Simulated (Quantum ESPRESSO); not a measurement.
# CaC2 (I4/mmm) in Quantum ESPRESSO: notebook, part 2 of 3

Quantum ESPRESSO 7.5. The steps go on from the part before.

## 3. Phonons, WC

The input, pw.in:

```
&CONTROL
  calculation = 'scf'
  prefix = 'pwscf'
  outdir = './tmp'
  pseudo_dir = './pseudo'
  tprnfor = .true.
  tstress = .true.
  disk_io = 'low'
/
&SYSTEM
  ibrav = 0
  celldm(1) = 8
  nat = 3
  ntyp = 2
  ecutwfc = 45
  ecutrho = 360
  nbnd = 15
  input_dft = 'wc'
  occupations = 'smearing'
  smearing = 'fd'
  degauss = 0.00367493
/
&ELECTRONS
  conv_thr = 6d-10
  electron_maxstep = 120
  mixing_beta = 0.5
/
ATOMIC_SPECIES
Ca    40.0780 ca_pbe_v1.uspp.F.UPF
C     12.0110 c_pbe_v1.2.uspp.F.UPF
CELL_PARAMETERS alat
 -0.4569118245142   0.4569118245142   0.7563891586138
  0.4569118245142  -0.4569118245142   0.7563891586138
  0.4569118245142   0.4569118245142  -0.7563891586138
ATOMIC_POSITIONS crystal
Ca     0.0000000000    0.0000000000    0.0000000000
C      0.4021072800    0.4021072800    0.0000000000
C      0.5978927200    0.5978927200    0.0000000000
K_POINTS automatic
6 6 6 1 1 1
```

The input, relax.in:

```
&CONTROL
  calculation = 'vc-relax'
  prefix = 'pwscf'
  outdir = './tmp'
  pseudo_dir = './pseudo'
  tprnfor = .true.
  tstress = .true.
  disk_io = 'low'
  nstep = 40
  forc_conv_thr = 0.0001
  etot_conv_thr = 1d-06
/
&SYSTEM
  ibrav = 0
  celldm(1) = 8
  nat = 3
  ntyp = 2
  ecutwfc = 45
  ecutrho = 360
  nbnd = 15
  input_dft = 'wc'
  occupations = 'smearing'
  smearing = 'fd'
  degauss = 0.00367493
/
&ELECTRONS
  conv_thr = 6d-10
  electron_maxstep = 120
  mixing_beta = 0.5
/
&IONS
  ion_dynamics = 'bfgs'
/
&CELL
  cell_dynamics = 'bfgs'
  press = 0
  press_conv_thr = 0.2
/
ATOMIC_SPECIES
Ca    40.0780 ca_pbe_v1.uspp.F.UPF
C     12.0110 c_pbe_v1.2.uspp.F.UPF
CELL_PARAMETERS alat
 -0.4569118245142   0.4569118245142   0.7563891586138
  0.4569118245142  -0.4569118245142   0.7563891586138
  0.4569118245142   0.4569118245142  -0.7563891586138
ATOMIC_POSITIONS crystal
Ca     0.0000000000    0.0000000000    0.0000000000
C      0.4021072800    0.4021072800    0.0000000000
C      0.5978927200    0.5978927200    0.0000000000
K_POINTS automatic
6 6 6 1 1 1
```

The input, gamma.in:

```
&CONTROL
  calculation = 'bands'
  prefix = 'pwscf'
  outdir = './tmp'
  pseudo_dir = './pseudo'
  disk_io = 'low'
  verbosity = 'high'
/
&SYSTEM
  ibrav = 0
  celldm(1) = 8
  nat = 3
  ntyp = 2
  ecutwfc = 45
  ecutrho = 360
  nbnd = 15
  input_dft = 'wc'
  occupations = 'smearing'
  smearing = 'fd'
  degauss = 0.00367493
/
&ELECTRONS
  conv_thr = 1d-08
  electron_maxstep = 120
  mixing_beta = 0.5
  diago_full_acc = .true.
  startingwfc = 'random'
/
ATOMIC_SPECIES
Ca    40.0780 ca_pbe_v1.uspp.F.UPF
C     12.0110 c_pbe_v1.2.uspp.F.UPF
CELL_PARAMETERS alat
 -0.4517121444858   0.4517121444858   0.7486822463479
  0.4517121444858  -0.4517121444858   0.7486822463479
  0.4517121444858   0.4517121444858  -0.7486822463479
ATOMIC_POSITIONS crystal
Ca     0.0000000000    0.0000000000    0.0000000000
C      0.4002982920    0.4002982920    0.0000000000
C      0.5997017080    0.5997017080    0.0000000000
K_POINTS crystal
1
0.0 0.0 0.0 1
```

The input, scf2.in:

```
&CONTROL
  calculation = 'scf'
  prefix = 'pwscf'
  outdir = './tmp'
  pseudo_dir = './pseudo'
  tprnfor = .true.
  tstress = .true.
  disk_io = 'low'
/
&SYSTEM
  ibrav = 0
  celldm(1) = 8
  nat = 3
  ntyp = 2
  ecutwfc = 45
  ecutrho = 360
  nbnd = 15
  input_dft = 'wc'
  occupations = 'fixed'
/
&ELECTRONS
  conv_thr = 1d-13
  electron_maxstep = 120
  mixing_beta = 0.5
  startingpot = 'file'
/
ATOMIC_SPECIES
Ca    40.0780 ca_pbe_v1.uspp.F.UPF
C     12.0110 c_pbe_v1.2.uspp.F.UPF
CELL_PARAMETERS alat
 -0.4517121444858   0.4517121444858   0.7486822463479
  0.4517121444858  -0.4517121444858   0.7486822463479
  0.4517121444858   0.4517121444858  -0.7486822463479
ATOMIC_POSITIONS crystal
Ca     0.0000000000    0.0000000000    0.0000000000
C      0.4002982920    0.4002982920    0.0000000000
C      0.5997017080    0.5997017080    0.0000000000
K_POINTS automatic
6 6 6 1 1 1
```

The input, ph.in:

```
phonons of CaC2
&INPUTPH
  prefix = 'pwscf'
  outdir = './tmp'
  tr2_ph = 1d-18
  fildyn = 'dyn'
  niter_ph = 90
  alpha_mix(1) = 0.7
  epsil = .true.
/
0.0000000000 0.0000000000 0.0000000000
```

The input, dynmat.in:

```
&INPUT
  fildyn = 'dyn'
  asr = 'crystal'
  lperm = .true.
  filout = 'dynmat.disp'
  fileig = 'dynmat.eig'
/
```

The input, dynmat_lo.in:

```
&INPUT
  fildyn = 'dyn'
  asr = 'crystal'
  filout = 'dynmat_lo.disp'
  fileig = 'dynmat_lo.eig'
  q(1) = 1
  q(2) = 0
  q(3) = 0
/
```

Potentials or basis: GBRV 1.5 PBE.

On the command line:

```console
$ OMP_NUM_THREADS=1 mpirun -n 4 pw.x -nk 4 -in pw.in > pw.out
$ OMP_NUM_THREADS=1 mpirun -n 4 pw.x -nk 4 -in relax.in > relax.out
$ OMP_NUM_THREADS=1 mpirun -n 4 pw.x -in gamma.in > gamma.out
$ OMP_NUM_THREADS=1 mpirun -n 4 pw.x -nk 4 -in scf2.in > scf2.out
$ OMP_NUM_THREADS=1 mpirun -n 4 ph.x -nk 4 -in ph.in > ph.out
$ OMP_NUM_THREADS=1 mpirun -n 1 dynmat.x -in dynmat.in > dynmat.out
$ OMP_NUM_THREADS=1 mpirun -n 1 dynmat.x -in dynmat_lo.in > dynmat_lo.out
```

pw.out:

```text
This program is part of the open-source Quantum ESPRESSO suite
     for quantum simulation of materials; please cite
         "P. Giannozzi et al., J. Phys.:Condens. Matter 21 395502 (2009);
         "P. Giannozzi et al., J. Phys.:Condens. Matter 29 465901 (2017);
         "P. Giannozzi et al., J. Chem. Phys. 152 154105 (2020);
     in publications or presentations arising from this work. More details at

     IMPORTANT: XC functional enforced from input :
     Exchange-correlation= WC
                           (   1   4  11   4   0   0   0)
     Any further DFT definition will be discarded
     Please, verify this is what you really want

     Message from routine setup:
     using ibrav=0 with symmetry is DISCOURAGED, use correct ibrav instead

     K-points division:     npool     =       4
     Subspace diagonalization in iterative solution of the eigenvalue problem:
     a serial algorithm will be used

     G-vector sticks info
     --------------------
     sticks:   dense  smooth     PW     G-vecs:    dense   smooth      PW
     Sum        1791     891    283                37269    13137    2335

     Using Slab Decomposition

     bravais-lattice index     =            0
     lattice parameter (alat)  =       8.0000  a.u.
     unit-cell volume          =     323.4000 (a.u.)^3
     number of atoms/cell      =            3
     number of atomic types    =            2
     number of electrons       =        18.00
     number of Kohn-Sham states=           15
     kinetic-energy cutoff     =      45.0000  Ry
     charge density cutoff     =     360.0000  Ry
     scf convergence threshold =      6.0E-10
     mixing beta               =       0.5000
[... 225 lines left out ...]

   -33.9452 -15.0947 -14.9768 -14.8850  -7.7034   1.3450   2.4746   3.3355
     3.7504   8.5341   9.0685  10.6290  11.6300  12.2978  12.6839

          k = 0.1824 0.5472-0.1102 (  1654 PWs)   bands (ev):

   -33.9402 -15.1220 -15.0041 -14.9036  -7.5933   1.2049   2.1398   3.0715
     4.0557   8.0076  10.9238  11.3890  11.4868  12.1195  12.9167

          k =-0.7295-0.3648-0.1102 (  1638 PWs)   bands (ev):
[... 31 lines left out ...]
   -33.9447 -15.0396 -14.9963 -14.9373  -7.7225   0.5306   3.0258   3.3119
     4.7142   8.8556  10.5108  10.6682  11.3927  11.5395  12.1223

          k =-0.0000 0.7295-0.1102 (  1647 PWs)   bands (ev):

   -33.9415 -15.1054 -14.9881 -14.9325  -7.5828   0.7635   2.2288   3.1024
     4.4543   9.9311  10.3573  11.0759  11.5391  11.8389  12.4441

          k =-0.9119-0.1824-0.1102 (  1632 PWs)   bands (ev):
[... 16 lines left out ...]
   -33.9445 -15.0060 -15.0060 -14.9678  -7.7475   0.3966   3.3296   3.3296
     4.9005   8.1529  10.7682  11.1942  11.3331  11.3332  12.5160

          k =-0.0000 0.9119 0.0000 (  1644 PWs)   bands (ev):

   -33.9429 -15.0404 -15.0019 -14.9643  -7.6789   0.5027   2.8489   3.2206
     4.7798   8.6587  11.3779  11.5429  11.5725  11.7286  11.7451

     the Fermi energy is     5.6481 ev

!    total energy              =     -97.77385876 Ry
     estimated scf accuracy    <          3.7E-11 Ry
     smearing contrib. (-TS)   =      -0.00000000 Ry
     internal energy E=F+TS    =     -97.77385876 Ry

     The total energy is F=E-TS. E is the sum of the following terms:
     one-electron contribution =     -30.65511605 Ry
     hartree contribution      =      21.03737501 Ry
     xc contribution           =     -18.83499868 Ry
     ewald contribution        =     -69.32111904 Ry

     convergence has been achieved in   9 iterations

     Forces acting on atoms (cartesian axes, Ry/au):

     atom    1 type  1   force =     0.00000000    0.00000000   -0.00000000
     atom    2 type  2   force =    -0.00000000   -0.00000000   -0.03666361
     atom    3 type  2   force =    -0.00000000   -0.00000000    0.03666361

     Total force =     0.051850     Total SCF correction =     0.000004

     Computing stress (Cartesian axis) and pressure

          total   stress  (Ry/bohr**3)                   (kbar)     P=       -8.35
  -0.00011427   0.00000000   0.00000000          -16.81        0.00        0.00
   0.00000000  -0.00011427   0.00000000            0.00      -16.81        0.00
   0.00000000   0.00000000   0.00005826            0.00        0.00        8.57

=------------------------------------------------------------------------------=
   JOB DONE.
=------------------------------------------------------------------------------=
```

relax.out:

```text
This program is part of the open-source Quantum ESPRESSO suite
     for quantum simulation of materials; please cite
         "P. Giannozzi et al., J. Phys.:Condens. Matter 21 395502 (2009);
         "P. Giannozzi et al., J. Phys.:Condens. Matter 29 465901 (2017);
         "P. Giannozzi et al., J. Chem. Phys. 152 154105 (2020);
[... 642 lines left out ...]
  -0.00000000  -0.00000074   0.00000000           -0.00       -0.11        0.00
   0.00000000   0.00000000  -0.00000103            0.00        0.00       -0.15

=------------------------------------------------------------------------------=
   JOB DONE.
=------------------------------------------------------------------------------=
```

gamma.out:

```text
This program is part of the open-source Quantum ESPRESSO suite
     for quantum simulation of materials; please cite
         "P. Giannozzi et al., J. Phys.:Condens. Matter 21 395502 (2009);
         "P. Giannozzi et al., J. Phys.:Condens. Matter 29 465901 (2017);
         "P. Giannozzi et al., J. Chem. Phys. 152 154105 (2020);
     in publications or presentations arising from this work. More details at

[... 277 lines left out ...]

          k = 0.0000 0.0000 0.0000 (  1621 PWs)   bands (ev):

   -33.4800 -14.5161 -14.5161 -14.4008  -7.7187   2.4192   2.9834   4.2966
     4.2966   8.3054   8.3054   9.5869  10.5038  11.2345  14.6847

=------------------------------------------------------------------------------=
   JOB DONE.
=------------------------------------------------------------------------------=
```

Wall time 2.9 min (4 MPI ranks of Arm Neoverse V1, shared host); peak memory 0.48 GiB.

What came out:

```yaml
Free_energy: -1330.2956 eV
Relaxed_volume: 15.45 Å³/atom
Relaxed_cell: a = 4.166 Å, b = 4.166 Å, c = 4.166 Å, α = 125.36°, β = 125.36°, γ = 80.95°
Space_group_after_relaxing_to_0.05_Å: I4/mmm (No. 139)
Pressure_after_relaxing: 0.0 GPa
Electronic_dielectric_tensor_diagonal: 3.80, 3.80, 4.99
Born_charges_mean_of_the_diagonal: Ca +2.25; C -1.13 e
Highest_phonon_frequency_at_Γ_LO-TO_splitting_left_out: 1869 cm⁻¹
Static_dielectric_tensor_diagonal: 11.08, 11.08, 7.87
```

Step by step:
| step | energy change (eV) | largest force (eV/Å) | pressure (GPa) | volume (Å³) |
| --- | --- | --- | --- | --- |
| 1 | 0.0000 | 0.9427 | -0.83 | 47.92 |
| 2 | 0.0229 | 2.0069 | -4.37 | 47.72 |
| 3 | -0.0060 | 0.0751 | -2.04 | 47.86 |
| 4 | -0.0115 | 0.0262 | -1.30 | 47.34 |
| 5 | -0.0152 | 0.0076 | -0.10 | 46.50 |
| 6 | -0.0153 | 0.0098 | -0.04 | 46.44 |
| 7 | -0.0153 | 0.0075 | 0.00 | 46.39 |
| 8 | -0.0154 | 0.0012 | 0.01 | 46.36 |
| 9 | -0.0154 | 0.0003 | 0.00 | 46.36 |

Final structure:
```yaml
crystal:
  lattice:
    - [-1.91229, 1.91229, 3.16948]
    - [1.91229, -1.91229, 3.16948]
    - [1.91229, 1.91229, -3.16948]
  atoms:
    - { symbol: Ca, position: [0.00000, 0.00000, 0.00000] }
    - { symbol: C, position: [0.40030, 0.40030, 0.00000] }
    - { symbol: C, position: [0.59970, 0.59970, 0.00000] }
```

Phonon frequencies in cm⁻¹ (negative: imaginary):
```csv
q point,frequencies
"(0.000, 0.000, 0.000)",-13 -2 -2 233 233 303 303 317 1869
```

Electronic dielectric tensor:
```
3.80 0.00 0.00
0.00 3.80 0.00
0.00 0.00 4.99
```

Born effective charge tensors (e):
atom 1, Ca
```
2.36 0.00 0.00
0.00 2.36 0.00
0.00 0.00 2.03
```
atom 2, C
```
-1.18  0.00  0.00
 0.00 -1.18  0.00
 0.00  0.00 -1.01
```
atom 3, C
```
-1.18  0.00  0.00
 0.00 -1.18  0.00
 0.00  0.00 -1.01
```

Optical modes at Γ, degenerate ones joined, polar ones without the macroscopic field:
```
cm⁻¹  components  symmetry  active in  IR intensity, summed ((D/Å)²/amu)
 233           2        Eu         IR                              17.19
 303           2        Eg      Raman                               0.00
 318           1       A2u         IR                               6.31
1869           1       A1g      Raman                               0.00
```

Zone-centre frequencies without and with the macroscopic field along x (cm⁻¹):
|  | optical modes in rising order |
| --- | --- |
| without | 233 233 303 303 318 1869 |
| with the field | 233 303 303 318 398 1869 |

Static dielectric tensor, electrons and zone-centre modes:
```
11.08  0.00  0.00
 0.00 11.08  0.00
 0.00  0.00  7.87
```

Caveat: the potentials were made for another functional, which shifts forces and pressure.

(Continued in part 3 of 3.)
